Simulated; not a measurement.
Clean, relaxed (010) surface of MoP₂, space group Cmc2_1 (No. 36) (top face towards +c; atoms held fixed, by place in the list: 1, 2, 3, 4, 5, 6):

```yaml
crystal:
  lattice:
    - [3.16149, 0.00000, 0.00000]
    - [0.00000, 5.00745, 0.00000]
    - [0.00000, 0.00000, 27.14413]
  atoms:
    - { symbol: P, position: [0.00000, 0.69661, 0.31314] }
    - { symbol: Mo, position: [0.50000, 0.99838, 0.35802] }
    - { symbol: P, position: [0.00000, 0.38001, 0.36792] }
    - { symbol: P, position: [0.00000, 0.88001, 0.42532] }
    - { symbol: Mo, position: [0.50000, 0.49838, 0.43521] }
    - { symbol: P, position: [0.00000, 0.19661, 0.48009] }
    - { symbol: P, position: [0.50000, 0.70055, 0.51927] }
    - { symbol: Mo, position: [0.00000, 0.99882, 0.56520] }
    - { symbol: P, position: [0.50000, 0.38281, 0.57309] }
    - { symbol: P, position: [0.50000, 0.88092, 0.63327] }
    - { symbol: Mo, position: [0.00000, 0.49311, 0.63901] }
    - { symbol: P, position: [0.50000, 0.21515, 0.68633] }
```

Theory: DFT PBE, scalar-relativistic, plane waves, PAW. Cutoff 420 eV; k points 9×6×1 on the computed 12-atom cell (Γ-centred); Gaussian smearing, width 0.10 eV; no spin polarisation. The cell repeats along c with a dipole correction in the vacuum.

C (atom) is put at the top (P) at (0.50, 0.22) site, one adsorbate per 15.8 Å², and relaxed. The adsorption energy is E(slab + adsorbate) − E(slab) − E(free adsorbate, spin-polarised where open-shell). Heights count from the highest slab atom after relaxation. Bonded neighbours lie within 1.25 times the sum of covalent radii (1.35 for H) and, on that scale, within 12 % of the closest. With the adsorbate the cell is lengthened along c to keep the vacuum.

Question: How strongly does it bind, and where does its anchoring atom end?

Answer: -5.36 eV; at (0.50, 0.40), 3 bonded neighbours (Mo and P), largest slab move 0.9 Å.

Question: How high does its anchoring atom sit over the highest slab atom, and what is the shortest contact with the surface?

Answer: -0.54 Å; C–P 1.72 Å.

Question: The clean face has a work function of 4.79 eV. How does the adsorbate change it?

Answer: By +0.16 eV.

Each end is the local minimum or symmetric point that its start leads to.

The adsorbed runs have no spin polarisation, so weakly bound open-shell ends lie too high.

Wall-clock times, where recorded: PBE single point, 2.5 min on 4 threads (processor not recorded); PBE cell relaxation (6 atoms), 2.6 min on 2 threads of Arm Neoverse V2; PBE relaxation (3 runs, 12 to 13 atoms), 2.8 to 14 min each on 2 threads of Intel Xeon at 2.7 GHz. Launch command of the longest: `dft run input.yaml --threads 2 --pin off --max-ram 5120MiB --backend cpu --events-out ev --progress --plain --runs-dir out`. This isn't a like-for-like benchmark. Some hosts were shared with other jobs. The program was a development build.
